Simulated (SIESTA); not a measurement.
The system is Bi2Pd (Urvantsevite).

```
Bi Pd
1.0
    -1.68100    1.68100    6.49150
     1.68100   -1.68100    6.49150
     1.68100    1.68100   -6.49150
Bi Pd
2 1
Direct
  0.63700 0.63700 0.00000
  0.36300 0.36300 0.00000
  0.00000 0.00000 0.00000
```

```yaml
Program: SIESTA 5.4.2
Task: relaxation of cell and atoms
Functional: PBE
Potentials_or_basis: PseudoDojo 0.4 standard (PBE files)
Basis: SZ (energy shift 0.002 Ry)
Grid_cutoff: 800 Ry
Energy_shift: 0.002 Ry
k_mesh: 8 × 8 × 8
Occupations: fermi-dirac, width 0.05 eV
Spin: no spin polarisation
```

At the start: pressure 11.1 GPa; volume 24.46 Å³/atom.

**Question.** How do energy, volume and symmetry change on relaxing?

**Answer.** Over 11 steps the energy falls by 92.8 meV/atom and the volume is 27.50 Å³/atom (+12.4 %); space group I4/mmm (No. 139, to 0.05 Å).

The path:
```
step  energy change (eV)  largest force (eV/Å)  pressure (GPa)  volume (Å³)
   1              0.0000                0.7399           11.06        73.37
   2             -0.0944                0.2158            8.50        74.30
   3             -0.1545                0.0746            6.34        75.53
   4             -0.2711                0.1940           -0.48        82.36
   5             -0.2804                0.0547            0.18        81.98
   6             -0.2739                0.1342           -0.36        82.41
   7             -0.2712                0.1763           -0.80        82.88
   8             -0.2783                0.0756            0.58        81.38
   9             -0.2762                0.0789            0.03        82.11
  10             -0.2778                0.0210           -0.29        82.84
  11             -0.2784                0.0083            0.01        82.49
```

Final structure:
```xyz
3
Lattice="-1.7478 1.7330 6.8086 1.7330 -1.7478 6.8086 1.7477 1.7477 -6.8125" Properties=species:S:1:pos:R:3 pbc="T T T"
Bi   -0.0093   -0.0093    8.6752
Bi   -0.0055   -0.0055    4.9421
Pd    0.0000    0.0000    0.0000
```

Caveat: the basis has no polarisation orbitals; the volume moved by +12 % from the deposited cell, more than functionals usually miss; the basis of atomic orbitals isn't converged, which shifts pressures, moduli and gaps.

The PBE cell relaxation behind this (3 atoms in its input) took 6.7 min (wall time) on one thread of Arm Neoverse V1. The command was `siesta Bi2Pd.fdf > Bi2Pd.out 2>&1`. The host was shared with other jobs.
